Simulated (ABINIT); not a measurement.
# TePt (R-3m) in ABINIT: reference runs

How does TePt come out in PBEsol? The cell is run as given.

Everything below comes from runs of ABINIT 10.8.3 (patched build). Logs are shortened: lines on timing, memory, paths and dates and some standing lists are left out, and cuts for length are marked. The log counts tension as positive stress, the text compression.

## (1) The structure

The structure is trigonal, space group R-3m (No. 166). Conventional cell: a = 3.963 Å, b = 3.963 Å, c = 19.983 Å, α = 90.00°, β = 90.00°, γ = 120.00°. Pt (site symmetry 3m) has 3 Te at 2.59 Å and 3 Pt at 2.72 Å as nearest neighbours. Te (site symmetry 3m) is surrounded by 3 Pt at 2.59 Å.

## (2) Single point, PBEsol

run.abi

```
# Pseudopotentials
pp_dirpath "./"
pseudos "Pt.GGA_PBE-JTH.xml, Te.GGA_PBE-JTH.xml"

# Structure
acell 3*1.0 Angstrom
rprim
     1.9815661262     1.1440577364     6.6610334788
    -1.9815661262     1.1440577364     6.6610334788
     0.0000000000    -2.2881154728     6.6610334788
ntypat 2
znucl 78 52
natom 4
typat 1 1 2 2
xcart
     0.0000000000     0.0000000000     4.8965487752
     0.0000000000     0.0000000000    32.8660381705
     0.0000000000     0.0000000000    15.1805599522
     0.0000000000     0.0000000000    22.5820269935

# Plane-wave basis
ecut 435.382180 eV
pawecutdg 32.0
pawxcdev 0

# k points
kptopt 1
ngkpt 8 8 8
nshiftk 1
shiftk 0.0 0.0 0.0

# Exchange and correlation
ixc -116133

# Bands and occupations
nband 20
occopt 3
tsmear 0.00183747

# SCF cycle
nstep 100
tolvrs 1.0e-9

# Output
iomode 3
prtwf 0
prtden 0
prteig 0
prtebands 0
```

Potentials or basis: JTH PAW PBE v2.0.

Launch:

```
$ abinit run.abi > log 2>&1
```

run.abo:

```text
.Version 10.8.3 of ABINIT
 Symmetries : space group R-3 m (#166); Bravais hR (rhombohedral)
================================================================================
 Values of the parameters that define the memory need of the present run
     intxc =       0    ionmov =       0      iscf =      17    lmnmax =      18
     lnmax =       6     mgfft =      48  mpssoang =       3    mqgrid =    3001
     natom =       4  nloc_mem =       2    nspden =       1   nspinor =       1
    nsppol =       1      nsym =      12    n1xccc =       1    ntypat =       2
    occopt =       3   xclevel =       2
       mpw =        1886          nfft =      110592          nkpt =          65
 PAW method is used; the additional fine FFT grid is defined by:
   mgfftf=        72    nfftf =    373248
================================================================================
================================================================================

--------------------------------------------------------------------------------
------------- Echo of variables that govern the present computation ------------
--------------------------------------------------------------------------------
 -outvars: echo values of preprocessed input variables --------
            acell      1.8897261259E+00  1.8897261259E+00  1.8897261259E+00 Bohr
              amu      1.95080000E+02  1.27600000E+02
             ecut      1.60000000E+01 Hartree
                       outvar_i_n : Printing only first  50 k-points.
              ixc     -116133
                       outvar_i_n : Printing only first  50 k-points.
         kptrlatt        8    0    0      0    8    0      0    0    8
          kptrlen      5.99138765E+01
            natom           4
            nband          20
            ngfft          48      48      48
          ngfftdg          72      72      72
             nkpt          65
            nstep         100
             nsym          12
           ntypat           2
                       prtocc : prtvol=0, do not print more k-points.
           occopt           3
        pawecutdg      3.20000000E+01 Hartree
         pawxcdev           0
           prtden           0
        prtebands           0
           prteig           0
            prtwf           0
            rprim      1.9815661262E+00  1.1440577364E+00  6.6610334788E+00
                      -1.9815661262E+00  1.1440577364E+00  6.6610334788E+00
                       0.0000000000E+00 -2.2881154728E+00  6.6610334788E+00
          spgroup         166
           tolvrs      1.00000000E-09
           tsmear      1.83747000E-03 Hartree
            typat      1  1  2  2
           useylm           1
                       outvars : Printing only first  50 k-points.
           xangst      1.1595608887E-17 -7.7544104894E-18  2.5911420222E+00
                       3.6023394665E-17 -8.3117974427E-17  1.7391958401E+01
                       3.8688705927E-17  3.6058890322E-19  8.0332063700E+00
                      -2.4195902409E-17 -9.5990463517E-17  1.1949894053E+01
            xcart      2.1912525060E-17 -1.4653712093E-17  4.8965487752E+00
                       6.8074350042E-17 -1.5707020781E-16  3.2866038170E+01
                       7.3111058367E-17  6.8141427112E-19  1.5180559952E+01
                      -4.5723628923E-17 -1.8139568675E-16  2.2582026994E+01
             xred      1.2966666661E-01  1.2966666661E-01  1.2966666661E-01
                       8.7033333271E-01  8.7033333271E-01  8.7033333271E-01
                       4.0199999973E-01  4.0199999973E-01  4.0199999973E-01
                       5.9799999959E-01  5.9799999959E-01  5.9799999959E-01
            znucl       78.00000   52.00000

================================================================================

 chkinp: Checking input parameters for consistency.

================================================================================
== DATASET  1 ==================================================================

--- !DatasetInfo
iteration_state: {dtset: 1, }
dimensions: {natom: 4, nkpt: 65, mband: 20, nsppol: 1, nspinor: 1, nspden: 1, mpw: 1886, }
cutoff_energies: {ecut:  16.0, pawecutdg:  32.0, }
electrons: {nelect:   3.20000000E+01, charge:   0.00000000E+00, occopt:   3.00000000E+00, tsmear:   1.83747000E-03, }
meta: {optdriver: 0, ionmov: 0, optcell: 0, iscf: 17, paral_kgb: 0, }
...

 Real(R)+Recip(G) space primitive vectors, cartesian coordinates (Bohr,Bohr^-1):
 R(1)=  3.7446173  2.1619558 12.5875290  G(1)=  0.1335250  0.0770907  0.0264812
 R(2)= -3.7446173  2.1619558 12.5875290  G(2)= -0.1335250  0.0770907  0.0264812
 R(3)=  0.0000000 -4.3239116 12.5875290  G(3)=  0.0000000 -0.1541814  0.0264812
 Unit cell volume ucvol=  6.1142893E+02 bohr^3
 Angles (23,13,12)=  3.26815580E+01  3.26815580E+01  3.26815580E+01 degrees

 Coarse grid specifications (used for wave-functions):

 getcut: wavevector=  0.0000  0.0000  0.0000  ngfft=  48  48  48
         ecut(hartree)=     16.000   => boxcut(ratio)=   2.00321

 Fine grid specifications (used for densities):

 getcut: wavevector=  0.0000  0.0000  0.0000  ngfft=  72  72  72
         ecut(hartree)=     32.000   => boxcut(ratio)=   2.12473

--- Pseudopotential description ------------------------------------------------
- pspini: atom type   1  psp file is ./Pt.GGA_PBE-JTH.xml
 Pseudopotential format is: paw10
 basis_size (lnmax)=  6 (lmn_size= 18), orbitals=   0   0   1   1   2   2
 Spheres core radius: rc_sph= 2.51621648
 Shapefunction is SIN type: shapef(r)=[sin(pi*r/rshp)/(pi*r/rshp)]**2
 Radius for shape functions =  2.25451594
 Compensation charge density is not taken into account in XC energy/potential

- pspini: atom type   2  psp file is ./Te.GGA_PBE-JTH.xml
 Pseudopotential format is: paw10
 basis_size (lnmax)=  4 (lmn_size=  8), orbitals=   0   0   1   1
 Spheres core radius: rc_sph= 2.31107438
[... 41 lines left out ...]

--- !ResultsGS
iteration_state: {dtset: 1, }
comment   : Summary of ground state results
lattice_vectors:
- [  3.7446173,   2.1619558,  12.5875290, ]
- [ -3.7446173,   2.1619558,  12.5875290, ]
- [  0.0000000,  -4.3239116,  12.5875290, ]
lattice_lengths: [  13.30947,   13.30947,   13.30947, ]
lattice_angles: [ 32.682,  32.682,  32.682, ] # degrees, (23, 13, 12)
lattice_volume:   6.1142893E+02
convergence: {deltae:  4.789E-12, res2:  2.016E-10, residm:  4.237E-06, diffor: null, }
etotal    :  -7.08552607E+01
entropy   :   0.00000000E+00
fermie    :  -7.71820638E-02
cartesian_stress_tensor: # hartree/bohr^3
- [ -6.56466243E-05,   0.00000000E+00,   0.00000000E+00, ]
- [  0.00000000E+00,  -6.56466252E-05,   0.00000000E+00, ]
- [  0.00000000E+00,   0.00000000E+00,  -2.13056171E-05, ]
pressure_GPa:   1.4965E+00
xred      :
- [  1.2967E-01,   1.2967E-01,   1.2967E-01, Pt]
- [  8.7033E-01,   8.7033E-01,   8.7033E-01, Pt]
- [  4.0200E-01,   4.0200E-01,   4.0200E-01, Te]
- [  5.9800E-01,   5.9800E-01,   5.9800E-01, Te]
cartesian_forces: # hartree/bohr
- [  2.78311483E-18,   1.17198061E-18,   8.33267239E-03, ]
- [ -2.84226886E-18,   1.00354158E-19,  -8.33267239E-03, ]
- [  2.40773134E-19,   2.22051895E-18,  -7.12178014E-03, ]
- [ -1.81619105E-19,  -3.49285372E-18,   7.12178014E-03, ]
force_length_stats: {min:   7.12178014E-03, max:   8.33267239E-03, mean:   7.72722626E-03, }
...

 Integrated electronic density in atomic spheres:
 ------------------------------------------------
 Atom  Sphere_radius  Integrated_density
    1        2.51622          8.70065190
    2        2.51622          8.70065191
    3        2.31107          3.09499191
    4        2.31107          3.09499191

================================================================================

 ----iterations are completed or convergence reached----

 Mean square residual over all n,k,spin=   15.182E-09; max=  42.369E-07
 reduced coordinates (array xred) for    4 atoms
       0.129666666612      0.129666666612      0.129666666612
       0.870333332710      0.870333332710      0.870333332710
       0.401999999728      0.401999999728      0.401999999728
       0.597999999594      0.597999999594      0.597999999594
 rms dE/dt=  9.7565E-02; max dE/dt=  1.0489E-01; dE/dt below (all hartree)
    1      -0.104887755246     -0.104887755246     -0.104887755246
    2       0.104887755246      0.104887755246      0.104887755246
    3       0.089645613932      0.089645613932      0.089645613932
    4      -0.089645613932     -0.089645613932     -0.089645613932

 cartesian coordinates (angstrom) at end:
    1      0.00000000000000    -0.00000000000000     2.59114202215298
    2      0.00000000000000    -0.00000000000000    17.39195840069782
    3      0.00000000000000     0.00000000000000     8.03320637000115
    4     -0.00000000000000    -0.00000000000000    11.94989405284964

 cartesian forces (hartree/bohr) at end:
    1      0.00000000000000     0.00000000000000     0.00833267238753
    2     -0.00000000000000     0.00000000000000    -0.00833267238753
    3      0.00000000000000     0.00000000000000    -0.00712178013651
    4     -0.00000000000000    -0.00000000000000     0.00712178013651
 frms,max,avg= 4.4749894E-03 8.3326724E-03   0.000E+00  0.000E+00  0.000E+00 h/b

 cartesian forces (eV/Angstrom) at end:
    1      0.00000000000000     0.00000000000000     0.42848324206047
    2     -0.00000000000000     0.00000000000000    -0.42848324206047
    3      0.00000000000000     0.00000000000000    -0.36621665897934
    4     -0.00000000000000    -0.00000000000000     0.36621665897934
 frms,max,avg= 2.3011321E-01 4.2848324E-01   0.000E+00  0.000E+00  0.000E+00 e/A
 length scales=  1.889726125908  1.889726125908  1.889726125908 bohr
              =  1.000000000000  1.000000000000  1.000000000000 angstroms
 Fermi (or HOMO) energy (hartree) =  -0.07718   Average Vxc (hartree)=  -0.39395
 Eigenvalues (hartree) for nkpt=  65  k points:
 kpt#   1, nband= 20, wtk=  0.00195, kpt=  0.0000  0.0000  0.0000 (reduced coord)
  -0.56975   -0.51331   -0.32852   -0.27990   -0.27990   -0.25507   -0.25507   -0.23762
  -0.18947   -0.18947   -0.14951   -0.14951   -0.14044   -0.05218   -0.05218   -0.04574
  -0.03114    0.02771    0.02771    0.09182
      occupation numbers for kpt#   1
   2.00000    2.00000    2.00000    2.00000    2.00000    2.00000    2.00000    2.00000
   2.00000    2.00000    2.00000    2.00000    2.00000    0.00000    0.00000    0.00000
   0.00000    0.00000    0.00000    0.00000
 prteigrs : prtvol=0 or 1, do not print more k-points.

--- !EnergyTerms
iteration_state     : {dtset: 1, }
comment             : Components of total free energy in Hartree
kinetic             :  2.05082088321693E+01
hartree             :  1.69816225613447E+01
xc                  : -1.37888100904111E+01
Ewald energy        : -6.33019978065940E+01
psp_core            :  1.48695255103280E+01
local_psp           : -4.90210503673415E+01
PAW spherical_terms :  2.89788307519612E+00
internal            : -7.08546182853085E+01
'-kT*entropy'       : -6.30652590844209E-04
total_energy        : -7.08552489378994E+01
total_energy_eV     : -1.92806954640431E+03
...

--- !EnergyTermsDC
iteration_state     : {dtset: 1, }
comment             : '"Double-counting" decomposition of free energy'
band_energy         : -7.78614534445720E+00
Ewald energy        : -6.33019978065940E+01
psp_core            :  1.48695255103280E+01
xc_dc               : -1.80888793059393E+01
PAW spherical_terms :  3.45286693901332E+00
internal            : -7.08546300076491E+01
'-kT*entropy'       : -6.30652590844209E-04
total_energy_dc     : -7.08552606602400E+01
total_energy_dc_eV  : -1.92806986538545E+03
...

--- !EnergyTermsWithPAWCore
iteration_state     : {dtset: 1, }
comment             : 'Components of total free energy, including PAW core contributions'
Total energy        : -5.04008391611399E+04
Total energy DC     : -5.04008391728622E+04
Total energy (eV)   : -1.37147670153534E+06
Total energy DC (eV): -1.37147670185432E+06
...

 Cartesian components of stress tensor (hartree/bohr^3)
  sigma(1 1)= -6.56466243E-05  sigma(3 2)=  0.00000000E+00
  sigma(2 2)= -6.56466252E-05  sigma(3 1)=  0.00000000E+00
  sigma(3 3)= -2.13056171E-05  sigma(2 1)=  0.00000000E+00

-Cartesian components of stress tensor (GPa)         [Pressure=  1.4965E+00 GPa]
- sigma(1 1)= -1.93139037E+00  sigma(3 2)=  0.00000000E+00
- sigma(2 2)= -1.93139039E+00  sigma(3 1)=  0.00000000E+00
- sigma(3 3)= -6.26832897E-01  sigma(2 1)=  0.00000000E+00

== END DATASET(S) ==============================================================
================================================================================

 -outvars: echo values of variables after computation  --------
            acell      1.8897261259E+00  1.8897261259E+00  1.8897261259E+00 Bohr
           etotal     -7.0855260660E+01
            fcart      2.7831148264E-18  1.1719806148E-18  8.3326723875E-03
                      -2.8422688559E-18  1.0035415819E-19 -8.3326723875E-03
                       2.4077313419E-19  2.2205189518E-18 -7.1217801365E-03
                      -1.8161910473E-19 -3.4928537248E-18  7.1217801365E-03
            rprim      1.9815661262E+00  1.1440577364E+00  6.6610334788E+00
                      -1.9815661262E+00  1.1440577364E+00  6.6610334788E+00
                       0.0000000000E+00 -2.2881154728E+00  6.6610334788E+00
           strten     -6.5646624262E-05 -6.5646625168E-05 -2.1305617116E-05
                       0.0000000000E+00  0.0000000000E+00  0.0000000000E+00
           xangst      1.1595608887E-17 -7.7544104894E-18  2.5911420222E+00
                       3.6023394665E-17 -8.3117974427E-17  1.7391958401E+01
                       3.8688705927E-17  3.6058890322E-19  8.0332063700E+00
                      -2.4195902409E-17 -9.5990463517E-17  1.1949894053E+01
             xred      1.2966666661E-01  1.2966666661E-01  1.2966666661E-01
                       8.7033333271E-01  8.7033333271E-01  8.7033333271E-01
                       4.0199999973E-01  4.0199999973E-01  4.0199999973E-01
                       5.9799999959E-01  5.9799999959E-01  5.9799999959E-01
 Calculation completed.
```

Run time: 3.9 min. Hardware: 1 thread of Arm Neoverse V2, shared host; peak memory 0.3 GiB.

What came out:

```
Free energy                                           : -1928.0699 eV
Pressure                                              : 1.5 GPa
Largest force                                         : 0.428 eV/Å
Band gap on the k mesh                                : none (metal or under the smearing width)
Valence electrons inside the program's atomic spheres : Pt 8.70; Te 3.10
```

Forces in eV/Å, atoms in the order of the input:
```
Pt   0.000  0.000  0.428
Pt   0.000  0.000 -0.428
Te   0.000  0.000 -0.366
Te   0.000  0.000  0.366
```

Stress tensor (GPa, compression positive):
```
1.93 0.00 0.00
0.00 1.93 0.00
0.00 0.00 0.63
```

Caveat: the PAW data sets were made with another functional, which shifts forces and pressure a little.
